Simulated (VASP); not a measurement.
Runs of VASP 6.6.1 on In2Au. It takes space group Fm-3m (No. 225, cubic). The conventional cell has a = 6.502 Å, b = 6.502 Å, c = 6.502 Å, α = 90.00°, β = 90.00°, γ = 90.00°. Au (site symmetry m-3m) has 8 In at 2.82 Å as nearest neighbours. Around In (site symmetry -43m) lie 4 Au at 2.82 Å. 

| task | level | cell | cutoff (eV) | smearing | gap on the mesh (eV) | pressure (GPa) | relaxed volume (Å³/atom) |
| --- | --- | --- | --- | --- | --- | --- | --- |
| relaxation of cell and atoms | PBEsol+D3 | relaxed | 600 | fermi-dirac 0.05 eV | none | 0.0 | 22.71 |
| relaxation of cell and atoms | PBE+rVV10 | relaxed | 600 | fermi-dirac 0.05 eV | none | 0.0 | 24.55 |
| relaxation of cell and atoms | PBE+D4 | relaxed | 600 | fermi-dirac 0.05 eV | none | 0.0 | 23.98 |
| single point | PBE | as given | 520 | gaussian 0.026 eV | none | 5.6 | - |
| relaxation of cell and atoms | PBE+TS | relaxed | 600 | fermi-dirac 0.05 eV | none | 0.0 | (a) |
| relaxation of cell and atoms | PBE+D3 | relaxed | 600 | fermi-dirac 0.05 eV | none | 0.0 | 24.06 |
| relaxation of cell and atoms | PBEsol+D3(BJ) | relaxed | 600 | fermi-dirac 0.05 eV | none | 0.0 | 22.41 |
| relaxation of cell and atoms | PBE+MBD | relaxed | 600 | fermi-dirac 0.05 eV | none | 0.0 | (b) |

Alike in all rows: potentials or basis VASP PAW PBE potentials, release 64 (Au, In_d); no spin polarisation; k mesh 7 × 7 × 7.

Problem. Estimate the missing entries.

Solution. (a) 23.34; (b) 23.87.

Caveats: pairwise dispersion overbinds metals, which lowers pressure and volume (some runs); the PAW data sets were made with another functional, which shifts forces and pressure a little (some runs); atom-pairwise D2, TS and ULG terms overbind metals (some runs).

A k mesh can miss the band edges, and the runs leave out spin-orbit coupling on Au, In.

A gap of «none» marks a metal or a gap under the smearing width.

Time and hardware: 8 timed runs behind this (inputs of 3 atoms) took 24 s to 6 min of wall time each (median 1.9 min), on one MPI rank of Intel Xeon Platinum 8488C (Sapphire Rapids). Among them: PBE single point, 24 s; PBEsol+D3 cell relaxation, 62 s; PBE+D3 cell relaxation, 91 s; PBEsol+D3(BJ) cell relaxation, 1.8 min; PBE+D4 cell relaxation, 2.2 min. Launch command: `mpirun -np 1 vasp_std > vasp.out`. The times give a sense of scale, and aren't a controlled comparison. The hosts were shared with other jobs, which can slow a run.
